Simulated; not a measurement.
# LiPd: strong compression

One table from this session's results is given with a row withheld; the runs are named, their logs left out.

Computed with an electronic-structure code (DFT PBEsol, with the methods named in each step, unless a step's input says otherwise).

## The system as given

The structure is hexagonal, space group P-6m2 (No. 187). Conventional cell: a = 2.751 Å, b = 2.751 Å, c = 4.181 Å, α = 90.00°, β = 90.00°, γ = 120.00°. Around Li (site symmetry -6m2) lie 6 Pd at 2.63 Å and 6 Li at 2.75 Å. Pd (site symmetry -6m2) has 6 Li at 2.63 Å and 6 Pd at 2.75 Å as nearest neighbours.

Structure file:

```
CELL_PARAMETERS angstrom
2.75073 0.00000 0.00000
-1.37537 2.38220 0.00000
0.00000 0.00000 4.18051
ATOMIC_POSITIONS crystal
Li 0.00000 0.00000 0.00000
Pd 0.33333 0.66667 0.50000
```

Whether this phase is the stable one at these pressures isn't tested.

Atoms are numbered in the order of the input: Li1, Pd2.

The first run:

File input.yaml:

```yaml
crystal:
  lattice:
    - [2.750732427, 0.0, 0.0]
    - [-1.3753662135, 2.3822041608, 0.0]
    - [0.0, 0.0, 4.1805067842]
  atoms:
    - { symbol: Li, position: [0.0, 0.0, 0.0] }
    - { symbol: Pd, position: [0.3333333333, 0.6666666667, 0.5] }
kpoints:
  mp_grid: { grid: [15, 15, 9] }
  band_path:
    path:
      - [0.0, 0.0, 0.0]
      - [0.5, 0.0, 0.0]
      - [0.3333333333, 0.3333333333, 0.0]
      - [0.0, 0.0, 0.0]
      - [0.0, 0.0, 0.5]
      - [0.5, 0.0, 0.5]
      - [0.3333333333, 0.3333333333, 0.5]
      - [0.0, 0.0, 0.5]
      - [0.5, 0.0, 0.5]
    npoints: 14
scf:
  occupations: { method: fermi_dirac, width: 0.05 }
hamiltonian:
  xc: pbesol
  pseudopotentials: { kind: all_electron, lapw: { basis_error: 0.001 } }
output:
  forces: true
  stress: true
  eigenvalues: true
  populations: true
```

On the command line:

```console
dft run input.yaml --threads 1 --pin off --max-ram 2048MiB --backend cpu --events-out ev --progress --plain --runs-dir out
```

Among the steps run: The reference volume, LAPW; Volume scaled by 1, crystal datasets; Volume scaled by 0.9, LAPW; Volume scaled by 0.5, LAPW; Volume scaled by 0.4, LAPW; Volume scaled by 0.4, crystal datasets.

One of the session's tables, all rows but one given; the rest of the session is left out.

| method | volume over the first | volume (Å³/atom) | pressure (GPa) |
| --- | --- | --- | --- |
| LAPW | 1 | 13.697 | -1.27 |
| LAPW | 0.9 | 12.327 | 9.79 |
| LAPW | 0.5 | 6.849 | 250.22 |
| LAPW | 0.4 | ? | ? |
| PAW | 1 | 13.697 | -1.24 |
| PAW | 0.9 | 12.327 | 9.82 |
| PAW | 0.5 | 6.849 | 250.15 |
| PAW | 0.4 | 5.479 | 551.39 |
| crystal datasets | 1 | 13.697 | -1.27 |
| crystal datasets | 0.4 | 5.479 | 551.07 |

Estimate the missing values for LAPW, 0.4.

As computed: volume (Å³/atom): 5.479; pressure (GPa): 551.06.

To keep in mind: Warnings in the runs' records: gradients without spin orbit, crystal datasets made.

Timing: 14 timed runs behind this (inputs of 2 atoms) took 5.2 to 43 s of wall time each (median 21 s), on one thread of Arm Neoverse V1. The hosts were shared, so the times are rough. The program was a development build.
